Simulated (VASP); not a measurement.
**CaO2: equation of state with PBE**

CaO2:

```xyz
3
Lattice="3.6930 0.0000 0.0000 -1.8465 3.1982 0.0000 0.0000 0.0000 3.5524" Properties=species:S:1:pos:R:3 pbc="T T T"
Ca    0.0000    0.0000    0.0000
O     1.8465    1.0661    1.0095
O     0.0000    2.1321    2.5429
```

The cell comes from a database or a generator and needn't be the stable form of this composition.

```json
{
  "Program": "VASP 6.6.1",
  "Task": "equation of state",
  "Functional": "PBE",
  "Potentials or basis": "VASP PAW PBE potentials, release 64 (Ca_sv, O)",
  "Cutoff": "520 eV",
  "k mesh": "8 × 8 × 8",
  "Occupations": "fermi-dirac, width 0.05 eV",
  "Spin": "no spin polarisation"
}
```

- Equilibrium volume: 13.74 Å³/atom
- Bulk modulus at fixed shape and positions: 81 GPa
- Pressure derivative of the bulk modulus: 4.3

Energy against volume, from the lowest point:
```tsv
volume (Å³/atom)	energy (meV/atom)
13.147	6.84
13.426	1.80
13.706	0.00
13.986	1.11
14.265	4.80
14.545	10.84
14.825	18.97
```

All runs of the series together: 4.2 min on 1 thread of Intel(R) Xeon(R) Platinum 8488C (Sapphire Rapids), on a shared host.

Caveat: the cell was scaled at fixed shape and fractional positions, which overstates the stiffness of a crystal with free parameters, most of all of layers and chains.
